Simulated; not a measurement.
Hf3N2: a faulty run and its cure

Intended: Hf3N2, r2SCAN, plane waves and PAW. The input:

```yaml
crystal:
  lattice:
    - [1.594030058, 0.9203136831, 7.9652816906]
    - [-1.594030058, 0.9203136831, 7.9652816906]
    - [0.0, -1.8406273662, 7.9652816906]
  atoms:
    - { symbol: Hf, position: [0.999074, 0.999074, 0.999074] }
    - { symbol: Hf, position: [0.776915, 0.776915, 0.776915] }
    - { symbol: Hf, position: [0.222894, 0.222894, 0.222894] }
    - { symbol: "N", position: [0.387516, 0.387516, 0.387516] }
    - { symbol: "N", position: [0.502501, 0.502501, 0.502501] }
basis:
  ecutwfc: 90
kpoints:
  mp_grid: { grid: [12, 12, 12] }
hamiltonian:
  xc: r2scan
scf:
  occupations: { method: gaussian, width: 0.1 }
  max_iter: 90
output:
  forces: true
  stress: true
  eigenvalues: true
```

Command:

```bash
dft run input.yaml --threads 1 --pin off --max-ram 2560MiB --backend cpu --events-out ev --progress --plain --runs-dir out
```

The program printed (HF is the Harris–Foulkes energy, dr2 the density residual in eV):

```text
Pseudopotential: Hf, paw, valence charge 26, recommended cutoff 500 eV (meta_gga)
Pseudopotential: N, paw, valence charge 5, recommended cutoff 500 eV (meta_gga)
Crystal: 5 atoms, lattice volume = 70.111 Å³
Basis set: ecut = 90 eV, 145 PW (Γ), FFT grids on a1−a3, a2−a3, a3, exchange–correlation on 60×60×108 points (64 copies of the dense FFT grid, shifted against one another)
Bands: 53, of which v1, the nominal top of the filled ones, is band 44 counted from 1 (43 counted from 0)
Symmetry: 6 space group operations
Space group: R3m (ITA 160), of the structure as read, at distance tolerance 4.1e-5 Å
k-points: 189 of 1728 (time reversal used)
PAW frozen core: Hf, regenerated for the run's functional (the file was generated under x = pbe(κ = 0.804, μ = 0.2195), c = pbe(β = 0.0667))
PAW frozen core: N, regenerated for the run's functional (the file was generated under x = pbe(κ = 0.804, μ = 0.2195), c = pbe(β = 0.0667))
Initial density: superposition of atomic densities, corrected by the library's trained network
SCF iter   1: HF=-47210.629856 eV  Δρ=1.31e0  dr2=9.18e2  dr2_τ=3.40e1
SCF iter   2: HF=-46593.417318 eV  Δρ=6.53e-1  dr2=2.33e2  dr2_τ=6.53e0
SCF iter   3: HF=-46421.070323 eV  Δρ=2.63e-1  dr2=4.07e1  dr2_τ=1.51e-1
SCF iter   4: HF=-46392.484159 eV  Δρ=4.16e-2  dr2=1.81e0  dr2_τ=2.68e-2
   ...
SCF iter  10: HF=-46391.338961 eV  Δρ=2.88e-5  dr2=1.16e-6  dr2_τ=6.62e-8
SCF iter  11: HF=-46391.338961 eV  Δρ=9.81e-6  dr2=1.55e-7  dr2_τ=3.95e-9
SCF iter  12: F=-46391.338961 eV  HF=-46391.338961 eV  Δρ=2.47e-6  dr2=1.03e-8  dr2_τ=3.94e-10
SCF 1 converged in 12 iterations: F = -46391.338961 eV  dr2 = 1.03e-8
SCF converged after 12 iterations
Free energy (F): -46391.338961 eV
E sigma→0 (E₀):  -46391.332896 eV
Entropy (-TS):   -0.012129 eV (-2.426 meV/atom)
Fermi energy:    21.188021 eV
--- Forces (eV/Å), atoms counted from 1 ---
  atom   1  Hf    -0.00000000    -0.00000000    10.22936849
  atom   2  Hf     0.00000000    -0.00000000    21.14890828
  atom   3  Hf     0.00000000     0.00000000   -34.59618512
  atom   4  N      0.00000000    -0.00000000    -1.72083940
  atom   5  N      0.00000000     0.00000000     4.93698483
--- Stress (GPa, compression-positive) ---
      988.996122       0.000000       0.000000
        0.000000     988.996122      -0.000000
        0.000000      -0.000000     534.604637
  P = ⅓ Tr σ = 837.5323 GPa (8375.323 kbar)
```

Question: The run finished without an error. What is wrong all the same?

Answer: The fault is a cutoff far under the potentials' need. The plane waves can't represent the pseudo-wavefunctions. The cure is the recommended cutoff.

Mended input, as a difference (which also takes the iteration limit of the reference run):

```diff
 basis:
-  ecutwfc: 90
+  ecutwfc: 500
 scf:
-  max_iter: 90
```

With the mended input the run converges and gives a largest force of 0.099 eV/Å, a pressure of -2.02 GPa. The faulty run's energy lay 317 eV per atom higher.

Time of the mended run: 110 s on 1 thread of Intel(R) Xeon(R) 6975P-C (Granite Rapids), with other jobs on the host, peak memory 0.98 GiB.